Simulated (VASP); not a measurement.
Set up this calculation in VASP 6.6.1, as the native input.

- Task: single point
- Functional: PBE
- Potentials or basis: VASP PAW PBE potentials, release 64 (Al, As)
- Cutoff: 520 eV
- k mesh: 8 × 8 × 8
- Occupations: gaussian, width 0.1 eV
- Spin: no spin polarisation
- Dipole correction: no
- Further INCAR settings: ALGO = Normal; EDIFF = 1e-06; NBANDS = 11

The structure of AlAs lies in POSCAR:

```
AlAs
1.0
    0.0000000000      2.6484560000      2.6484560000
    2.6484560000      0.0000000000      2.6484560000
    2.6484560000      2.6484560000      0.0000000000
Al As
1 1
Direct
    0.5000000000      0.5000000000      0.5000000000
    0.0000000000      0.0000000000      0.0000000000
```

Measurements of this composition are mostly on another form, of space group No. 216.

One way to write it, as run:

INCAR

```
SYSTEM = AlAs
ALGO = Normal ; EDIFF = 1E-6
ENCUT = 520 ; GGA = PE
ISIF = 2 ; ISMEAR = 0
LASPH = .True. ; LCHARG = .True.
LELF = .True. ; LREAL = .False.
LVHAR = .True. ; LWAVE = .False.
NBANDS = 11 ; NELM = 60
PREC = Accurate ; SIGMA = 0.1
```

KPOINTS

```
k-points
0
Gamma
  8 8 8
  0 0 0
```

Potentials or basis: VASP PAW PBE potentials, release 64 (Al, As).

Launch:

```console
$ cat potpaw_PBE.64/Al/POTCAR potpaw_PBE.64/As/POTCAR > POTCAR
$ mpirun -np 1 vasp_std > vasp.out
```

Results of the run:

| Quantity | Value |
| --- | --- |
| Pressure | 0.2 GPa |
| Band gap on the k mesh | none (metal or under the smearing width) |

It took 12 s on 1 thread of AMD EPYC 7R43 64-Core Processor (Zen 3) (shared host), peak memory 0.11 GiB.
